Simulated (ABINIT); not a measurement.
PbO (Litharge):

```
Pb O
1.0
     3.99000    0.00000    0.00000
     0.00000    3.99000    0.00000
     0.00000    0.00000    5.01000
Pb O
2 2
Direct
  0.50000 0.00000 0.76000
  0.00000 0.50000 0.24000
  0.50000 0.50000 0.00000
  0.00000 0.00000 0.00000
```

Base run:

* Program: ABINIT 10.8.3 (patched build)
* Functional: LDA
* Potentials or basis: JTH PAW LDA v2.0
* Cutoff: 626 eV
* k mesh: 4 × 4 × 4
* Occupations: fermi-dirac, width 0.05 eV
* Spin: no spin polarisation

Its results: band gap on the k mesh 1.13 eV, indirect (least direct gap 2.05 eV); pressure -3.7 GPa; largest force 0.582 eV/Å.

Problem. After a change of settings the same cell gave: band gap on the k mesh 1.89 eV, indirect (least direct gap 2.36 eV); pressure -3.7 GPa; largest force 0.533 eV/Å. Which change was it?
A. functional from LDA to PBE; potentials or basis from JTH PAW LDA v2.0 to JTH PAW PBE v2.0
B. functional from LDA to PBEsol; potentials or basis from JTH PAW LDA v2.0 to JTH PAW PBE v2.0
C. k mesh from 4 × 4 × 4 to 3 × 3 × 2
D. k mesh from 4 × 4 × 4 to 6 × 6 × 5

Solution. C.

Caveats: some runs use coarse meshes; spin-orbit coupling is left out, which as a rule narrows the gap of such compounds by several tenths of an eV; an odd mesh through Γ misses points on the zone boundary, where band edges often lie (some runs).

The runs don't all hold the same shells in valence.

Wall-clock times with 4 atoms in the input: LDA single point (3 runs), 36 s to 4 min each; PBE single point, 2.6 min; PBEsol single point, 2.9 min; LDA band structure, 3.5 min. They ran on one thread of Intel Xeon at 2.7 GHz. Launch command: `abinit run.abi > log 2>&1`. This isn't a like-for-like benchmark. The hosts were shared, so the times are rough.
